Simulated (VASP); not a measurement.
A run of VASP 6.6.1:

The input INCAR:

```
PREC     = Accurate       # precision mode
ENCUT    = 520            # plane-wave cutoff, eV
EDIFF    = 1E-7           # SCF threshold, eV
ISMEAR   = -1             # smearing method
SIGMA    = 0.05           # smearing width, eV
LREAL    = False          # projectors in reciprocal space
LASPH    = True           # aspherical terms in the spheres
NELM     = 60             # most SCF steps
ALGO     = Normal         # electronic algorithm
ISIF     = 2              # what is computed and relaxed
LWAVE    = False          # write WAVECAR
LCHARG   = False          # write CHGCAR
GGA      = PS             # functional
NBANDS   = 19             # bands
```

Contents of KPOINTS:

```
regular mesh
0
Gamma
  8 8 5
```

The input POSCAR:

```
ZrSeS
1.0
    3.7500238339      0.0000000000      0.0000000000
   -1.8750119169      3.2476159049      0.0000000000
    0.0000000000      0.0000000000      6.2348208942
Zr Se S
1 1 1
Direct
    0.0000000000      0.0000000000      0.0125095500
    0.6666666667      0.3333333333      0.7533784300
    0.3333333333      0.6666666667      0.2341120300
```

Potentials or basis: VASP PAW PBE potentials, release 64 (Zr_sv, Se, S).

Command:

```sh
$ cat potpaw_PBE.64/Zr_sv/POTCAR potpaw_PBE.64/Se/POTCAR potpaw_PBE.64/S/POTCAR > POTCAR
$ mpirun -np 1 vasp_std > vasp.out
```

Hardware: 1 thread of Intel(R) Xeon(R) Platinum 8488C (Sapphire Rapids), with other jobs on the host.

Task: How long does it take, and how much memory?

Result: Wall time 53 s on 1 thread of Intel(R) Xeon(R) Platinum 8488C (Sapphire Rapids) (shared host), peak memory 0.22 GiB. Counts: scf iterations 15, k points 40.
